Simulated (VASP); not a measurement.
## VASP 6.6.1 run: AgI

INCAR

```
ISIF = 2
IBRION = -1
LWAVE = .FALSE.
SIGMA = 0.02
LREAL = .FALSE.
NBANDS = 11
PREC = Accurate
LASPH = .TRUE.
ISMEAR = -1
NSW = 0
GGA = PE
ENCUT = 520
LCHARG = .FALSE.
EDIFF = 1E-7
NELM = 55
```

KPOINTS

```
KPOINTS created by Atomic Simulation Environment
0
Gamma
12 12 12
0 0 0
```

POSCAR

```
Ag I
 1.0000000000000000
    -0.0000000000000000    3.0625565718549876    3.0625565718549876
     3.0625565718549876   -0.0000000000000000    3.0625565718549876
     3.0625565718549876    3.0625565718549876   -0.0000000000000000
 Ag  I
   1   1
Cartesian
 -0.0000000000000000  0.0000000000000000 -0.0000000000000000
  3.0625565718549876  3.0625565718549876  3.0625565718549876
```

The recommended PBE PAW datasets give the neutral cell 18 valence electrons.

Command

```
mpirun -np 1 vasp_std
```

Question: Predict the outcome of this run.

Answer: It converged. Results: gap between bands v and c on the k mesh 0.68 eV; least direct gap on the k mesh 2.34 eV; pressure 0.5 GPa. Band v is the last that the valence electrons fill when counted band by band, and c is the next.

OSZICAR

```
N       E                     dE             d eps       ncg     rms          rms(c)
DAV:   1     0.935367634174E+02    0.93537E+02   -0.81677E+03  1640   0.141E+03
DAV:   2    -0.600074451493E+00   -0.94137E+02   -0.90015E+02  1772   0.253E+02
DAV:   3    -0.463412133600E+01   -0.40340E+01   -0.39767E+01  1815   0.536E+01
DAV:   4    -0.469189342836E+01   -0.57772E-01   -0.57750E-01  2146   0.698E+00
DAV:   5    -0.469256979982E+01   -0.67637E-03   -0.67636E-03  1836   0.609E-01    0.516E+00
DAV:   6    -0.459928098252E+01    0.93289E-01   -0.33919E-01  1638   0.955E+00    0.370E+00
DAV:   7    -0.459977650506E+01   -0.49552E-03   -0.86399E-02  1674   0.223E+00    0.159E+00
DAV:   8    -0.459958414633E+01    0.19236E-03   -0.48444E-03  1743   0.997E-01    0.432E-01
DAV:   9    -0.459961430029E+01   -0.30154E-04   -0.88278E-04  1749   0.440E-01    0.581E-02
DAV:  10    -0.459962010815E+01   -0.58079E-05   -0.44859E-05  1839   0.951E-02    0.233E-02
DAV:  11    -0.459963157079E+01   -0.11463E-04   -0.43719E-05  1730   0.757E-02    0.240E-02
DAV:  12    -0.459962953828E+01    0.20325E-05   -0.67273E-06  1736   0.359E-02    0.139E-02
DAV:  13    -0.459962980263E+01   -0.26436E-06   -0.34093E-07  1768   0.604E-03    0.162E-02
DAV:  14    -0.459962925016E+01    0.55247E-06   -0.39303E-06  1664   0.211E-02    0.112E-02
DAV:  15    -0.459962924272E+01    0.74381E-08   -0.33453E-07  1607   0.657E-03
   1 F= -.45996292E+01 E0= -.45996292E+01  d E =-.234631E-09
```

On sound settings PBE gives a gap of 0.68 eV on its mesh and a pressure of 0.5 GPa for the intended cell.

The VASP run behind this (2 atoms in its input) needed 36 s of wall time on one MPI rank of Intel Xeon Platinum 8488C. The host was shared, so the time is rough.
